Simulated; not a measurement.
**InTe under strain**

Method: DFT PBE, scalar-relativistic, plane waves, PAW. Settings: 420 eV cutoff, 12×12×12 k-mesh, Gaussian smearing of 0.10 eV, no spin polarisation.

Starting point, cell and atoms relaxed:

```xyz
2
Lattice="3.8831 0.0000 0.0000 0.0000 3.8831 0.0000 0.0000 0.0000 3.8831" Properties=species:S:1:pos:R:3 pbc="T T T"
In    0.0000    0.0000    0.0000
Te    1.9416    1.9416    1.9416
```

Deformation: biaxial strain in the a-b plane, with the length and tilt of c and the atoms relaxed, all within the symmetry that the strain leaves. Energies are extrapolated to zero smearing.

A cell with an odd number of electrons and no spin polarisation is a metal by construction and may be lower with spin.

```
strain (%)  ΔE (meV/atom) a (Å) b (Å) c (Å)
      -6.0           38.9  3.650  3.650  4.137
      -4.0           13.4  3.728  3.728  4.062
      -2.0            1.3  3.805  3.805  3.988
      +0.0            0.0  3.883  3.883  3.883
      +2.0           -1.0  3.961  3.961  3.756
      +4.0            1.1  4.038  4.038  3.630
      +6.0            0.1  4.116  4.116  3.519
```

(1) Does one stiffness describe the whole range?

Answers

(1) No: the innermost pair of points gives (1/V) d²E/dε² = 5 GPa and a cubic fit over all points 63 GPa, so terms beyond the third order count over this range. The innermost energies differ by about a meV/atom, within the error of mesh and smearing, so the first value is uncertain.

Wall times with 2 atoms in the input, where recorded: PBE single point, 5.6 s; PBE cell relaxation (6 runs), 55 to 95 s each. They ran on one thread (processor not recorded). Each time covers all that its run computed. The program was a development build.
